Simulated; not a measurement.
**WN₂: how the energy converges with the cutoff**

WN₂, P6_3/mmc, a = 2.923 Å, c = 7.761 Å. The structure is a Materials Project entry; whether it is the stable form wasn't checked. The program: PBE, PAW, cutoff varied, Γ-centred 12×12×4 mesh on 6 atoms, Gaussian smearing 0.02 eV; no spin polarisation. Single points at one geometry, the cutoff alone changed; ΔE is the energy at zero smearing over the run at 850 eV (runs within 0.3 meV/atom of it are left out). The runs up to 380 eV lie under the cutoff recommended for these PAW datasets.

```tsv
cutoff (eV)	ΔE (meV/atom)
150	12809.93
200	3337.78
250	860.53
300	201.12
350	42.47
380	16.22
420	4.12
460	1.14
520	0.59
600	?
```

Assume ΔE falls exponentially with the cutoff, fit y = ln ΔE against x, the cutoff in eV, to the other rows, and predict the missing value.

y = 9.458, 8.113, 6.758, 5.304, 3.749, 2.786, 1.416, 0.131, -0.528. Means x = 336.7, y = 4.1319; Σ(Δx)² = 120200, ΣΔxΔy = -3446; the slope is their ratio. y = 13.78 − 0.02867 x, a factor of ten per 80 eV. At 600 eV this gives ΔE = 0.03 meV/atom. The run gave 0.33, a ratio of 0.09. Between neighbouring rows the decay runs from a factor of ten per 67 eV to one per 317 eV, so one exponential is only a rough guide. The fast fall gives way to a slow tail, so a fit to low cutoffs promises convergence too early.

Run times: 12 of the runs behind this (PBE single point; inputs of 6 atoms) took 1.9 to 13 s of wall time each (median 4.6 s), on one thread of Intel Xeon Platinum 8259CL (Skylake/Cascade Lake) or Intel Xeon at 2.7 GHz. Launch command: `dft run input.yaml --threads 1 --pin off --max-ram 2560MiB --backend cpu --events-out ev --progress --plain --runs-dir out`. The hosts were shared with other jobs. The program was a development build.
